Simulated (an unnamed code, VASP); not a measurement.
## Two plane-wave programs on PtS2

File INCAR:

```
PREC     = Accurate       # precision mode
ENCUT    = 600            # plane-wave cutoff, eV
EDIFF    = 1E-7           # SCF threshold, eV
ISMEAR   = -1             # smearing method
SIGMA    = 0.05           # smearing width, eV
LREAL    = False          # projectors in reciprocal space
LASPH    = True           # aspherical terms in the spheres
NELM     = 60             # most SCF steps
ALGO     = Normal         # electronic algorithm
ISIF     = 3              # what is computed and relaxed
LWAVE    = False          # write WAVECAR
LCHARG   = False          # write CHGCAR
GGA      = B5             # functional
ALDAX    = 1.0          
AGGAX    = 1.0          
AGGAC    = 1.0          
ALDAC    = 0.0          
IBRION   = 2              # ionic algorithm
NSW      = 60             # ionic steps
EDIFFG   = -0.01          # ionic threshold
```

The input KPOINTS:

```
Automatic mesh
0
Gamma
  9 9 5
```

File POSCAR:

```
PtS2
1.0
    3.5432000000      0.0000000000      0.0000000000
   -1.7716000000      3.0685012107      0.0000000000
    0.0000000000      0.0000000000      5.0388000000
Pt S
1 2
Direct
    0.0000000000      0.0000000000      0.0000000000
    0.6666666667      0.3333333333      0.7730000000
    0.3333333333      0.6666666667      0.2270000000
```

input.yaml

```yaml
crystal:
  lattice:
    - [3.5432, 0.0, 0.0]
    - [-1.7716, 3.0685012107, 0.0]
    - [0.0, 0.0, 5.0388]
  atoms:
    - { symbol: Pt, position: [0.0, 0.0, 0.0] }
    - { symbol: S, position: [0.6666666667, 0.3333333333, 0.773] }
    - { symbol: S, position: [0.3333333333, 0.6666666667, 0.227] }
hamiltonian:
  xc: blyp
  pseudopotentials: { kind: paw }
kpoints:
  mp_grid: { grid: [9, 9, 5] }
scf:
  occupations: { method: fermi_dirac, width: 0.05 }
output:
  forces: true
  stress: true
  write_density: true
  write_potential: true
  elf: true
  volumetric_format: npy
relax:
  f_tol: 0.01
  max_steps: 40
  cell: { stress_tol: 0.05 }
```

Alike in both runs: task relaxation of cell and atoms; functional BLYP; k mesh 9 × 9 × 5; occupations fermi-dirac, width 0.05 eV; no spin polarisation.

|  | VASP | unnamed code |
| --- | --- | --- |
| version | VASP 6.6.1 | unnamed code |
| potentials or method | VASP PAW PBE potentials, release 64 (Pt, S) | unnamed-code PAW |
| plane-wave cutoff (eV) | 600 | 420 |
| valence electrons in the cell | 22 | 30 |

|  | VASP | unnamed code | unnamed code less VASP |
| --- | --- | --- | --- |
| gap on the k mesh at the Fermi level, each at its own relaxed structure (eV) | 1.58 | 1.69 | +0.113 |
| relaxed volume (Å³/atom) | 26.75 | 32.94 | +6.182 |
| relaxed cell length with the largest relative difference (Å) | 6.985 | 8.606 | +1.6216 |
| energy change over the relaxation (meV/atom) | -173 | -179 | -5.8 |

One of these differences is far larger than is usual between the two programs; its cause wasn't traced. The two sets of potentials don't hold the same shells in valence.

Caveats: the volume moved by over 15 %; spin-orbit coupling is left out, which moves the levels of the heavy elements; the PAW data sets were made with another functional, which shifts forces and pressure a little (VASP); an odd mesh through Γ misses points on the zone boundary, where band edges often lie (VASP); this functional lacks dispersion, which binds the layers, so the pressure and a relaxed spacing across them are unreliable, and here the layers came unbound (VASP); the volume moved by +47 % from the deposited cell, more than functionals usually miss (VASP); odd divisions of the mesh miss points on the zone boundary, where band edges often lie, so the gap on the mesh can be too wide (unnamed code). Zero-point motion and thermal expansion aren't in these numbers.

Run times:

- unnamed code: 25 s of wall time on 2 threads of an AMD EPYC 9R45 (Zen 5), started by `dft run input.yaml --threads 2 --pin off --max-ram 5632MiB --backend cpu --events-out ev --progress --plain --runs-dir out`.

Each time is that of a single run on a host shared with other jobs, which can slow it. The unnamed code's time covers its whole relaxation, of 31 steps. The unnamed code was a development build. These times show the scale of the cost.
